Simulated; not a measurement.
## Energy landscape near a LiMg structure

Method: DFT PBEsol, scalar-relativistic, plane waves, PAW.

Plane waves to 420 eV, a k mesh through Γ of 15×15×4 on the computed 4-atom cell and Gaussian smearing (0.10 eV); no spin polarisation.

Reference cell:

```yaml
crystal:
  lattice:
    - [3.13622, 0.00000, 0.00000]
    - [-1.56811, 2.71605, 0.00000]
    - [0.00000, 0.00000, 10.11723]
  atoms:
    - { symbol: Li, position: [0.66667, 0.33333, 0.62439] }
    - { symbol: Li, position: [0.33333, 0.66667, 0.37561] }
    - { symbol: Mg, position: [0.33333, 0.66667, 0.87078] }
    - { symbol: Mg, position: [0.66667, 0.33333, 0.12922] }
```

Each variant moves atoms of this cell by the vectors given, if any (Å), and then applies a symmetric strain (tensor components, Cartesian axes). The reference cell isn't relaxed at this level. Energies are per atom at zero smearing, counted from the lowest variant. Pressure is positive in compression.

1. strain (xx yy zz yz xz xy, %) 0.71 0.71 -0.79 0.00 0.00 0.00; moves: Li1 (0.000, 0.000, 0.029); Li2 (0.000, 0.000, -0.029); Mg3 (0.000, 0.000, 0.138); Mg4 (0.000, 0.000, -0.138)
2. strain (xx yy zz yz xz xy, %) -0.90 -0.90 -6.90 0.00 0.00 0.00; moves: Li1 (0.000, 0.000, -0.033); Li2 (0.000, 0.000, 0.033); Mg3 (0.000, 0.000, -0.352); Mg4 (0.000, 0.000, 0.352)
3. strain (xx yy zz yz xz xy, %) 6.38 6.38 0.38 0.00 0.00 0.00; moves: Li1 (0.000, 0.000, -0.129); Li2 (0.000, 0.000, 0.129); Mg3 (0.000, 0.000, 0.329); Mg4 (0.000, 0.000, -0.329)
4. no strain; moves: Li2 (0.000, 0.225, 0.000)
5. strain (xx yy zz yz xz xy, %) -1.21 -1.21 -2.71 0.00 0.00 0.00; moves: Li1 (0.000, 0.000, -0.079); Li2 (0.000, 0.000, 0.079); Mg3 (0.000, 0.000, -0.197); Mg4 (0.000, 0.000, 0.197)
6. strain (xx yy zz yz xz xy, %) 4.24 4.24 -4.76 0.00 0.00 0.00; moves: Li1 (0.000, 0.000, 0.113); Li2 (0.000, 0.000, -0.113); Mg3 (0.000, 0.000, 0.085); Mg4 (0.000, 0.000, -0.085)

```
result  ΔE (meV/atom) P (GPa) largest force (eV/Å)
     A            0.0    -0.25                  0.10
     B           32.8    -0.24                  0.32
     C           20.7     0.83                  0.49
     D           97.4     2.72                  1.03
     E          164.2    -0.07                  1.69
     F           22.5     0.42                  0.67
```

**Question.** Which variant gave which result?

**Answer.** A is 4, B is 6, C is 5, D is 2, E is 3, F is 1.

Timing: 6 timed runs behind this (PBEsol single point; inputs of 4 atoms) took 3.6 to 16 s of wall time each (median 4.7 s), on one thread (processor not recorded). Launch command: `dft run input.yaml --threads 1 --pin off --max-ram 1331MiB --backend cpu --events-out ev --progress --plain --runs-dir out`. The program was a development build.
